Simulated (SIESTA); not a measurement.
**MgSe and the effect of the pressure**

The cell as given:

```cif
data_structure
_symmetry_space_group_name_H-M 'Fm-3m'
_symmetry_Int_Tables_number 225
_cell_length_a 5.4510
_cell_length_b 5.4510
_cell_length_c 5.4510
_cell_angle_alpha 90.000
_cell_angle_beta 90.000
_cell_angle_gamma 90.000
_cell_volume 161.97
loop_
_atom_site_label
_atom_site_type_symbol
_atom_site_symmetry_multiplicity
_atom_site_Wyckoff_symbol
_atom_site_fract_x
_atom_site_fract_y
_atom_site_fract_z
_atom_site_occupancy
Se1 Se 4 b 0.50000 0.00000 0.00000 1
Mg1 Mg 4 a 0.00000 0.00000 0.00000 1
```

Kept alike: task relaxation of cell and atoms; functional PBE; k mesh 8 × 8 × 8; occupations fermi-dirac, width 0.05 eV; no spin polarisation. Program: SIESTA, files PseudoDojo sr-pbe-0.4.1-standard, DZP (energy shift 0.003 Ry; two zetas on semicore shells). The mesh is that of the run's cell of 2 atoms. No spin-orbit coupling.

```tsv
pressure, P (GPa)	band gap (eV)	volume (Å³/atom)
0	1.827	21.506
2	1.874	20.845
5	1.934	20.010
10	2.016	?
20	2.146	17.292
```

Spin-orbit coupling, left out here, moves the band edges of heavy atoms and can close or invert small gaps. Gaps hold for each row's own relaxed cell. The relaxations keep at least the cell's symmetry (Fm-3m). Runs of this series that gave no sound value for these columns are left out. The runs follow the start's structure, whether or not it is the stable one at these pressures. P is the pressure aimed at, which the runs meet within some hundredths to tenths of a GPa. A gap read on the mesh alone can miss an edge between its points.

Q: Fit the rows shown and predict the run at 10 GPa.

A: Murnaghan's form V = V0 (1 + B′P/B0)^(-1/B′) through the rows shown has V0 = 21.5051, B0 = 60.87 GPa and B′ = 3.54 (largest miss 0.0020); at P = 10 it gives 18.893 Å³/atom. The run gave: volume 18.909 Å³/atom.

Timing: 5 timed runs behind this (PBE cell relaxation; inputs of 2 atoms) needed 41 to 96 s of wall time each (median 57 s), on one thread of AMD EPYC 9R45 (Zen 5). Launch command: `siesta MgSe.fdf > MgSe.out 2>&1`. The hosts were shared with other jobs.
